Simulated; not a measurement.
Ta2C: how the axes shrink under pressure

Ta2C, P-3m1, a = 3.122 Å, c = 4.962 Å. The structure is a COD entry; whether it is the stable form wasn't checked. The program: PBE, PAW, 420 eV, Γ-centred 15×15×8 mesh on 3 atoms, Gaussian smearing 0.10 eV; no spin polarisation. Cell and atoms are relaxed at each pressure, and no other structure is tried, so the rows at high pressure may lie past a change of phase. y = 100 ln(c/c0) with c0 = 4.9616 Å, so nearly a change in per cent. The pressures are the targets, met within 0.03 GPa.

| P (GPa) | y | 100 ln(a/a0) |
| --- | --- | --- |
| -2.0 | ? | ? |
| 0.0 | 0.00 | 0.00 |
| 2.0 | -0.24 | -0.26 |
| 5.0 | -0.59 | -0.63 |
| 10.0 | -1.14 | -1.22 |
| 20.0 | -2.13 | -2.29 |
| 40.0 | -3.80 | -4.11 |

Problem. Fit y = c1 P + c2 P² to the other rows, give the linear compressibility along c, and predict the missing y.

Solution. Least squares on the rows shown. y = −0.1192 P + 0.0006060 P². The linear compressibility along c is −c1/100 = 1.19 per TPa, against 1.27 along a from the same fit to the last column (its missing entry is 0.27): the crystal is about as stiff along both at low pressure. The runs next to zero pressure give 1.27 and 1.31, so a parabola over the whole range misstates the start. At P = -2.0 the fit asked for gives 0.24. The run gave 0.27, so the fit is 0.03 too low, 0.74 % of the span of the series, against an rms of 0.008 on the fitted rows. The row lies outside the fitted range. With a term in P³ added, a fit to the same known rows predicts 0.25, which recovers part of the miss; the known rows don't hold the rest.

Spin–orbit coupling is left out, which can shift energies with elements as heavy as these.

Run times: 7 of the runs behind this (inputs of 3 atoms) took 32 to 67 s of wall time each (median 36 s), on one thread of Intel Xeon Platinum 8488C (Sapphire Rapids), where recorded. Of these: PBE cell relaxation, 67 s. Launch command of the longest: `dft run input.yaml --threads 1 --pin off --max-ram 3072MiB --backend cpu --events-out ev --progress --plain --runs-dir out`. Some hosts were shared with other jobs. The program was a development build.
